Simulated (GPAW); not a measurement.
## Ge: relaxation of cell and atoms with PBEsol+D4

Crystal: Ge.

```
Ge
1.0
     0.00000    2.82891    2.82891
     2.82891    0.00000    2.82891
     2.82891    2.82891    0.00000
Ge
2
Cartesian
  4.2434 4.2434 4.2434
  2.8289 2.8289 2.8289
```

```
Program             : GPAW 26.7.0
Task                : relaxation of cell and atoms
Functional          : PBEsol
Dispersion          : D4
Potentials or basis : PAW data sets generated in the run's folder for this functional
Cutoff              : 600 eV
Basis               : pw
k mesh              : 8 × 8 × 8
Occupations         : fermi-dirac, width 0.05 eV
Spin                : no spin polarisation
Maxiter             : 150
Optimizer           : BFGS
Fmax                : 0.02 eV/Å
Max steps           : 60
Convergence         : density=1e-05 forces=0.0001
```

```json
{"Relaxed volume": "22.55 Å³/atom", "Relaxed cell": "a = 3.995 Å, b = 3.995 Å, c = 3.995 Å, α = 60.00°, β = 60.00°, γ = 60.00°", "Space group after relaxing (to 0.05 Å)": "Fd-3m (No. 227)", "Energy gained by relaxing": "0.1 meV/atom", "Ionic steps": "3", "Pressure after relaxing": "0.0 GPa", "Band gap on the k mesh": "0.08 eV, direct", "Dispersion energy per atom": "-0.187 eV"}
```

Step by step:
```tsv
step	energy change (eV)	largest force (eV/Å)	pressure (GPa)	volume (Å³)
1	0.0000	0.0000	-0.27	45.28
2	-0.0001	0.0000	-0.22	45.24
3	-0.0002	0.0000	0.00	45.10
```

Final structure:
```
Ge
1.0
     0.00000    2.82513    2.82513
     2.82513    0.00000    2.82513
     2.82513    2.82513    0.00000
Ge
2
Direct
  0.75000 0.75000 0.75000
  0.50000 0.50000 0.50000
```

Levels at points of the mesh, in eV from the valence-band top:
```csv
k point,band 1,band 2,band 3,band 4,band 5,band 6,band 7
"(0.00, 0.00, 0.00)",-12.81,0.00,0.00,0.00,0.08,2.54,2.54
"(0.50, 0.50, 0.00)",-8.92,-8.92,-3.10,-3.10,0.65,0.65,9.54
"(0.50, 0.50, 0.50)",-10.72,-7.64,-1.41,-1.41,0.15,3.71,3.71
```

Wall time 46 s on 1 thread of Intel(R) Xeon(R) Processor @ 2.50GHz (Skylake/Cascade Lake) (shared host), peak memory 0.17 GiB.

The cell as given is a measured one (22.64 Å³/atom); PBEsol+D4 puts the equilibrium volume -0.4 % from it, thermal expansion not counted.

Caveat: the real-space grid changes only in steps as the cell moves.
